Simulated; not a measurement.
## 119Sn Mössbauer parameters in SnBr₄

Cell: a computed structure from the Materials Project (it need not be an observed phase).

Space group P2_1/c (No. 14); a = 10.5907, b = 7.1345, c = 10.7219 Å, β = 102.36°.

| site | Wyckoff | site symmetry | x | y | z |
| --- | --- | --- | --- | --- | --- |
| Sn | 4e | 1 | 0.7520 | 0.9226 | 0.1333 |
| Br5 | 4e | 1 | 0.8090 | 0.0857 | 0.9514 |
| Br9 | 4e | 1 | 0.9385 | 0.5746 | 0.8146 |
| Br13 | 4e | 1 | 0.6886 | 0.9019 | 0.5738 |
| Br17 | 4e | 1 | 0.5696 | 0.4149 | 0.6944 |

One atom of each set is listed.

Level of theory: DFT, r2SCAN, plane waves and PAW, scalar-relativistic, 500 eV cutoff, Γ-centred 3×4×3 k-points, Fermi–Dirac smearing 0.02 eV.

Isomer shifts (against SnO₂) follow from the electron density at the nucleus, δ = α(ρ − ρ₀), with α = 0.093 mm s⁻¹ a₀³ and ρ₀ = 183072.84 a₀⁻³ from a line fitted to 8 measured compounds at this level of theory (rms miss 0.14 mm/s). ΔE_Q = ½eQV_zz(1 + η²/3)^½ with Q = -0.132 b for the 23.9 keV state.

Problem. Where do the absorption lines lie?

Solution. Sn (4 atoms a cell): δ = 1.20, |ΔE_Q| = 0.04 mm/s, a doublet too narrow to resolve, seen as one line at 1.20 mm/s.

Without spin–orbit coupling (the program notes it for Sn) the gradients can shift by some per cent, and by up to a factor of two, as the program warns. With these PAW files V_zz is typically within 2 to 3 % of all-electron values, but misses above 10 % occur on Sn.

Hardware: 1 thread of Intel Xeon Platinum 8488C (Sapphire Rapids) (x86_64; 48 cores open to the job, memory cap 2.5 GiB, no GPU), a shared host with a load of 0.6 a core. Wall time 3.1 min, CPU time 3.1 min, peak memory 2.2 GiB.
